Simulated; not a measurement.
## ¹²⁷I nuclear quadrupole resonance in BI3

Cell: a COD entry whose atoms were relaxed with PBE, the cell held.

Space group P6_3/m (No. 176); a = 6.9909, c = 7.3642 Å, γ = 120.00°.

| site | Wyckoff | site symmetry | x | y | z |
| --- | --- | --- | --- | --- | --- |
| B | 2c | -6.. | 0.3333 | 0.6667 | 0.2500 |
| I | 6h | m.. | 0.0398 | 0.3536 | 0.2500 |

One atom of each set is listed.

Method: Kohn–Sham DFT, PBE, plane waves and PAW, scalar-relativistic, 420 eV cutoff, Γ-centred 5×5×4 k-points, Fermi–Dirac smearing 0.02 eV.

¹²⁷I: I = 5/2, Q = -688.2 mb (year-2017 value). Static lattice, zero field.

Problem. At which frequencies do the ¹²⁷I NQR lines lie?

Solution. For I = 5/2 and η = 0 the lines are 3|C_Q|/20 and twice that; η pulls their ratio below 2.

| site | atoms | V_zz (10²¹ V/m²) | C_Q (MHz) | η | line frequencies (MHz) |
| --- | --- | --- | --- | --- | --- |
| I | 6 | 70.4 | -1171 | 0.49 | 216.5, 336.9 |

At I V_zz points along its bond to B (within 1°).

Without spin–orbit coupling the gradients at and beside I can be off by some per cent, at some sites by more.

Time and hardware: the run behind this (8 atoms in its input) needed 17 s (wall time) on 4 threads of Intel Xeon Platinum 8488C (Sapphire Rapids), with a peak memory of 0.94 GiB. The host was shared, so the time is rough. The program was a development build.
